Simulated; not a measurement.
# BaO (Fm-3m): settings compared

One crystal, BaO, is run at these levels: PBE, LDA, PBEsol, RPBE, revPBE, BLYP; tasks: relaxation of cell and atoms.

All numbers are computed with an electronic-structure code; they aren't measurements. Logs are shortened: lines on timing, memory, paths and dates and some standing lists are left out, and cuts for length are marked.

## Step 1: The structure

Symmetry: Fm-3m, No. 225, cubic system. Conventional cell: a = 5.500 Å, b = 5.500 Å, c = 5.500 Å, α = 90.00°, β = 90.00°, γ = 90.00°. Ba (site symmetry m-3m) is surrounded by 6 O at 2.75 Å. O (site symmetry m-3m) is surrounded by 6 Ba at 2.75 Å.

## Step 2: Relaxation of cell and atoms, PBE

File input.yaml:

```yaml
crystal:
  lattice:
    - [0.0, 2.75, 2.75]
    - [2.75, 0.0, 2.75]
    - [2.75, 2.75, 0.0]
  atoms:
    - { symbol: Ba, position: [0.0, 0.0, 0.0] }
    - { symbol: O, position: [0.5, 0.5, 0.5] }
kpoints:
  mp_grid: { grid: [8, 8, 8] }
scf:
  occupations: { method: fermi_dirac, width: 0.05 }
hamiltonian:
  xc: pbe
  pseudopotentials: { kind: all_electron, lapw: { basis_error: 0.001 } }
output:
  forces: true
  stress: true
relax:
  f_tol: 0.005
  max_steps: 60
  cell: {}
```

Potentials or basis: all-electron LAPW, scalar-relativistic.

The run is started by

```console
dft run input.yaml --threads 1 --pin off --max-ram 3072MiB --backend cpu --events-out ev --progress --plain --runs-dir out
```

Standard output:

```text
Warning: RAYON_NUM_THREADS=1 ignored (pool sized by the plan → 1); use --threads N
The last accepted step is kept in <dir> (removed where the run ends without a failure and the disk answers)
LAPW: plane waves up to 7.444 Å⁻¹, error target 1.0e-3 eV per atom; small_component_spin mean_spin; O in spheres of 1.248 Å, 6 of its electrons in bands, Dirac shells []; Ba in spheres of 1.420 Å, 28 of its electrons in bands, Dirac shells [] (how accurate: hamiltonian.pseudopotentials.lapw.basis_error, Limitations)
Engine: dft, aarch64-unknown-linux-gnu
Pseudopotentials: kind: all_electron
Pseudopotential: Ba, LAPW, valence charge 28, lapw/all_electron/scalar/gaussian/Ba, Koelling and Harmon's equation, gaussian nucleus
Pseudopotential: O, LAPW, valence charge 6, lapw/all_electron/scalar/gaussian/O, Koelling and Harmon's equation, gaussian nucleus
Functional definition: PBE
  parameter kappa = 0.804
  parameter beta = 0.06672455060314922
  exchange = pbe_x(kappa = kappa, mu = beta*pi^2/3)
  correlation = pbe_c(beta = beta)
Crystal: 2 atoms, lattice volume = 41.594 Å³
Basis set: ecut = 211.10501715238655 eV, 283 PW (Γ), exchange–correlation at level 2
Bands: 21, of which v1, the nominal top of the filled ones, is band 17 counted from 1 (16 counted from 0)
Symmetry: 48 space group operations
Space group: Fm-3m (ITA 225), of the structure as read, at distance tolerance 3.5e-5 Å
k-points: 29 of 512
Non-local potential: Ba, projectors of the file, none
Non-local potential: O, projectors of the file, none
Initial density: superposition of atomic densities (chi_scale 0.1, normalization cell, long waves kept (reshape's long-wave potential 0.00 eV rms))
Initial wavefunctions: plane waves of lowest kinetic energy (no species holds an atomic orbital)
Functional: x = pbe(κ = 0.804, μ = 0.2195149727645171), c = pbe(β = 0.06672455060314922)
iter 1 solved again at ethr=9.92e-3 eV; its pass at ethr=1.00e-1 eV (dr2=3.37e0 eV) is discarded
SCF iter   1: F=—  HF=-223425.711621 eV  |F-HF|=—  |Δ(HF+E_count)|=         —  Δρ=6.78e-2  dr2=3.37e0  ethr=9.92e-3  ⟨swp⟩=2.0  Hψ=4147  notcnv=0
preconditioner: auto → none  [insulator: Δε(μ)=5.034 eV  Ē_g=16.730 eV  σ=0.050 eV  W_gap=1.00  n_scr=14 (ndim 8)  ℏωp=23.0 eV  f_vac=0.000  D(μ)=0.00/eV (n_scr^D=0)  ε∞_Penn≈2.9]
SCF iter   2: F=—  HF=-223425.450206 eV  |F-HF|=—  |Δ(HF+E_count)|=   2.61e-1  Δρ=5.52e-2  dr2=2.14e0  ethr=9.92e-3  ⟨swp⟩=3.0  Hψ=2143  notcnv=0
SCF iter   3: F=—  HF=-223423.247363 eV  |F-HF|=—  |Δ(HF+E_count)|=    2.20e0  Δρ=1.72e-2  dr2=2.21e-1  ethr=6.30e-3  ⟨swp⟩=3.0  Hψ=2074  notcnv=0
SCF iter   4: F=—  HF=-223423.299103 eV  |F-HF|=—  |Δ(HF+E_count)|=         —  Δρ=9.62e-3  dr2=6.36e-2  ethr=6.49e-4  ⟨swp⟩=3.0  Hψ=2190  notcnv=0
the basis was enlarged: its passes take 108.4 KiB over the memory plan, 1 of 1 planned eigensolver slots
SCF iter   5: F=—  HF=-223423.292474 eV  |F-HF|=—  |Δ(HF+E_count)|=   6.63e-3  Δρ=1.45e-2  dr2=1.62e-1  ethr=1.87e-4  ⟨swp⟩=2.9  Hψ=2174  notcnv=0
iter 6 solved again at ethr=6.24e-6 eV; its pass at ethr=1.87e-4 eV (dr2=2.12e-3 eV) is discarded
[... 36 lines left out ...]
preconditioner: auto → none  [insulator: Δε(μ)=2.100 eV  Ē_g=13.213 eV  σ=0.050 eV  W_gap=1.00  n_scr=14 (ndim 8)  ℏωp=21.1 eV  f_vac=0.092  D(μ)=0.00/eV (n_scr^D=0)  ε∞_Penn≈3.6]
SCF iter   2: F=—  HF=-223423.234931 eV  |F-HF|=—  |Δ(HF+E_count)|=   1.26e-5  Δρ=3.24e-5  dr2=5.73e-7  ethr=7.26e-9  ⟨swp⟩=3.0  Hψ=2030  notcnv=0
SCF iter   3: F=—  HF=-223423.234930 eV  |F-HF|=—  |Δ(HF+E_count)|=   9.89e-7  Δρ=2.13e-5  dr2=2.34e-7  ethr=1.68e-9  ⟨swp⟩=3.0  Hψ=2030  notcnv=0
iter 4 solved again at ethr=1.30e-11 eV; its pass at ethr=6.88e-10 eV (dr2=4.41e-9 eV) is discarded
SCF iter   4: F=-223423.234930 eV  HF=-223423.234930 eV  |F-HF|=1.25e-8  |Δ(HF+E_count)|=   1.05e-7  Δρ=3.68e-6  dr2=4.41e-9  ethr=1.30e-11  ⟨swp⟩=2.0  Hψ=3266  notcnv=0
SCF 4 converged in 4 iterations: F = -223423.234930 eV  dr2 = 4.41e-9
relax step   4: F+E_penalty+E_count = -223423.23493004 eV  Δ(F+E_penalty+E_count) = -2.623e-4 eV  max|allowed force component| = 1.643e-31 eV/Å  Δτ_max = 0.0000 Å  P = -0.025 GPa  Ω = 43.309 Å³  (4 SCF iters, accepted)
iter 1 solved again at ethr=9.15e-11 eV; its pass at ethr=1.00e-1 eV (dr2=3.11e-8 eV) is discarded
SCF iter   1: F=—  HF=-223423.234918 eV  |F-HF|=—  |Δ(HF+E_count)|=         —  Δρ=3.69e-6  dr2=4.62e-9  ethr=9.15e-11  ⟨swp⟩=10.7  Hψ=4856  notcnv=0  reapply=18
preconditioner: auto → none  [insulator: Δε(μ)=2.102 eV  Ē_g=13.214 eV  σ=0.050 eV  W_gap=1.00  n_scr=14 (ndim 8)  ℏωp=21.1 eV  f_vac=0.092  D(μ)=0.00/eV (n_scr^D=0)  ε∞_Penn≈3.6]
SCF iter   2: F=-223423.234930 eV  HF=-223423.234930 eV  |F-HF|=3.41e-9  |Δ(HF+E_count)|=   1.20e-5  Δρ=1.94e-6  dr2=9.74e-10  ethr=1.36e-11  ⟨swp⟩=3.0  Hψ=2175  notcnv=0
SCF 5 converged in 2 iterations: F = -223423.234930 eV  dr2 = 9.74e-10
relax step   5: F+E_penalty+E_count = -223423.23493013 eV  Δ(F+E_penalty+E_count) = -9.630e-8 eV  max|allowed force component| = 3.862e-31 eV/Å  Δτ_max = 0.0000 Å  P = -0.026 GPa  Ω = 43.309 Å³  stress off target by 2.56e-2 GPa  SCF on the basis re-selected at this cell (its energy is not comparable with the rows above)  (2 SCF iters)
basis re-selected at this cell: Δ(F+E_penalty+E_count) = -9.630e-8 eV, ΔP = -0.000 GPa vs the last step (what re-selecting the basis moved, after the strain that the cell walked since its last selection, with what the two solves' SCF thresholds leave and, on support functions, any second-order correction that the steps lacked; it is no measure of the basis error at this ecutwfc). This SCF's stress stands 2.56e-2 GPa from its target on what of the cell is left free (relax.cell.stress_tol is 5.00e-2 GPa) and its largest allowed force component is 3.86e-31 eV/Å (relax.f_tol is 5.00e-3 eV/Å): within both
SCF converged after 2 iterations
Free energy (F): -223423.234930 eV
Harris-Foulkes:  -223423.234930 eV  (|F-HF|=3.41e-9)
Internal energy: -223423.234930 eV  (E = F + TS)
E sigma→0 (E₀):  -223423.234930 eV
Fermi energy:    12.094485 eV
--- Per-component energies (eV) ---
  E_band       = -2096.166021
  E_kinetic    = 237923.871117
  E_xc         = -5628.208367
  E_electrostatic = -455718.897681  (all electrons and nuclei)
  E_smearing   = -0.000000  (= −TS)
  E_closure    = 0.000000  (closes the sum)
  E_atoms      = -223411.303573  (free atoms, spherical and without spin; not in F)
  Σ components = -223423.234930   (vs F -223423.234930, Δ=0.00e0)
  Basis errors (estimates in eV, not in F): energy 3.8e-4 per atom: plane waves 3.5e-4 (1.9e-4 summed), levels above the bands 8.6e-35, relativity 2.0e-8, radial functions 3.2e-5, core shells 1.6e-8; eigenvalues (radial functions only) 1.5e-5; not estimated: angular momenta, meshes, grids; target (lapw.basis_error) 1.0e-3; muffin-tin radii O 1.264 Å, Ba 1.439 Å
--- Forces (eV/Å), atoms counted from 1 ---
  atom   1  Ba    -0.00000000    -0.00000000    -0.00000000
  atom   2  O      0.00000000    -0.00000000     0.00000000
  max |Σ_I F_I| component: 4.77e-31 eV/Å
--- Stress (GPa, compression-positive) ---
       -0.025599      -0.000000      -0.000000
       -0.000000      -0.025599      -0.000000
       -0.000000      -0.000000      -0.025599
  P = ⅓ Tr σ = -0.0256 GPa (-0.256 kbar)
--- Relaxed structure (4 steps of the walk, 3 accepted, 1 SCFs on fresh bases) ---
  F+E_penalty+E_count = -223423.23493013 eV   max|allowed force component| = 3.862e-31 eV/Å   (the final SCF, on the basis selected at the relaxed cell)
  cell:  # Å, volume = 43.3088 Å³
    - [1.3757504488818093e-33, 2.787288548811261, 2.787288548811261]
    - [2.787288548811261, 2.598639736776751e-33, 2.787288548811261]
    - [2.787288548811261, 2.787288548811261, -5.095372032895593e-35]
  atoms:
    - { symbol: Ba, position: [2.7991135872965545e-48, -2.550303490647972e-48, -3.4211388289180104e-48] }
    - { symbol: O, position: [0.5, 0.5, 0.5] }
```

Run time: 17 s. Hardware: 1 thread of Arm Neoverse V2, shared host; peak memory 0.27 GiB.

What came out:

| Property | Result |
| --- | --- |
| Free energy | -223423.2349 eV |
| Relaxed volume | 21.65 Å³/atom |
| Relaxed cell | a = 3.942 Å, b = 3.942 Å, c = 3.942 Å, α = 60.00°, β = 60.00°, γ = 60.00° |
| Space group after relaxing (to 0.05 Å) | Fm-3m (No. 225) |
| Energy gained by relaxing | 7.7 meV/atom |
| Ionic steps | 4 |
| Pressure after relaxing | 0.0 GPa |
| Band gap on the k mesh | 2.10 eV |

The path:
```csv
step,energy change (eV),largest force (eV/Å),volume (Å³)
1,0.0000,0.0000,41.59
2,-0.0152,0.0000,43.52
3,-0.0155,0.0000,43.31
4,-0.0155,0.0000,43.31
```

Final structure:
```
Ba O
1.0
     0.00000    2.78729    2.78729
     2.78729    0.00000    2.78729
     2.78729    2.78729    0.00000
Ba O
1 1
Direct
  0.00000 0.00000 0.00000
  0.50000 0.50000 0.50000
```

Caveat: spin-orbit coupling is left out, which moves the levels of the heavy elements.

## Step 3: Relaxation of cell and atoms, LDA

input.yaml: that of step 2 with these lines changed.

```diff
@@ -13,3 +13,3 @@
 hamiltonian:
-  xc: pbe
+  xc: lda
   pseudopotentials: { kind: all_electron, lapw: { basis_error: 0.001 } }
```

Potentials or basis: all-electron LAPW, scalar-relativistic.

The run is started by

```console
dft run input.yaml --threads 1 --pin off --max-ram 3072MiB --backend cpu --events-out ev --progress --plain --runs-dir out
```

It took 17 s on 1 thread of Arm Neoverse V2, shared host; peak memory 0.26 GiB.

Results (log left out):

* Free energy: -223241.5214 eV
* Relaxed volume: 20.05 Å³/atom
* Relaxed cell: a = 3.842 Å, b = 3.842 Å, c = 3.842 Å, α = 60.00°, β = 60.00°, γ = 60.00°
* Space group after relaxing (to 0.05 Å): Fm-3m (No. 225)
* Energy gained by relaxing: 6.8 meV/atom
* Ionic steps: 4
* Pressure after relaxing: 0.0 GPa
* Band gap on the k mesh: 1.68 eV

Step by step:
| step | energy change (eV) | largest force (eV/Å) | volume (Å³) |
| --- | --- | --- | --- |
| 1 | 0.0000 | 0.0000 | 41.59 |
| 2 | -0.0133 | 0.0000 | 40.30 |
| 3 | -0.0135 | 0.0000 | 40.11 |
| 4 | -0.0135 | 0.0000 | 40.11 |

Final structure:
```cif
data_structure
_symmetry_space_group_name_H-M 'P 1'
_symmetry_Int_Tables_number 1
_cell_length_a 3.8422
_cell_length_b 3.8422
_cell_length_c 3.8422
_cell_angle_alpha 60.000
_cell_angle_beta 60.000
_cell_angle_gamma 60.000
_cell_volume 40.11
loop_
_atom_site_label
_atom_site_type_symbol
_atom_site_fract_x
_atom_site_fract_y
_atom_site_fract_z
_atom_site_occupancy
Ba1 Ba 0.00000 0.00000 0.00000 1
O1 O 0.50000 0.50000 0.50000 1
```

Caveat: spin-orbit coupling is left out, which moves the levels of the heavy elements. Zero-point motion and thermal expansion aren't in these numbers.

## Step 4: Relaxation of cell and atoms, PBEsol

input.yaml: that of step 3 with these lines changed.

```diff
@@ -13,3 +13,3 @@
 hamiltonian:
-  xc: lda
+  xc: pbesol
   pseudopotentials: { kind: all_electron, lapw: { basis_error: 0.001 } }
```

The run is started by

```console
dft run input.yaml --threads 1 --pin off --max-ram 3072MiB --backend cpu --events-out ev --progress --plain --runs-dir out
```

Wall time 13 s (1 thread of Arm Neoverse V2, shared host); peak memory 0.26 GiB.

It converged, with:

```yaml
Free_energy: -223329.8109 eV
Relaxed_volume: 20.69 Å³/atom
Relaxed_cell: a = 3.882 Å, b = 3.882 Å, c = 3.882 Å, α = 60.00°, β = 60.00°, γ = 60.00°
Space_group_after_relaxing_to_0.05_Å: Fm-3m (No. 225)
Energy_gained_by_relaxing: 0.1 meV/atom
Ionic_steps: 3
Pressure_after_relaxing: 0.0 GPa
Band_gap_on_the_k_mesh: 1.84 eV
```

Step by step:
```csv
step,energy change (eV),largest force (eV/Å),volume (Å³)
1,0.0000,0.0000,41.59
2,-0.0003,0.0000,41.37
3,-0.0003,0.0000,41.37
```

Final structure:
```
Ba O
1.0
     0.00000    2.74515    2.74515
     2.74515    0.00000    2.74515
     2.74515    2.74515    0.00000
Ba O
1 1
Cartesian
  0.0000 0.0000 0.0000
  2.7452 2.7452 2.7452
```

Caveat: spin-orbit coupling is left out, which moves the levels of the heavy elements. A k mesh can miss the band edges.

[end of part 1 of 2]
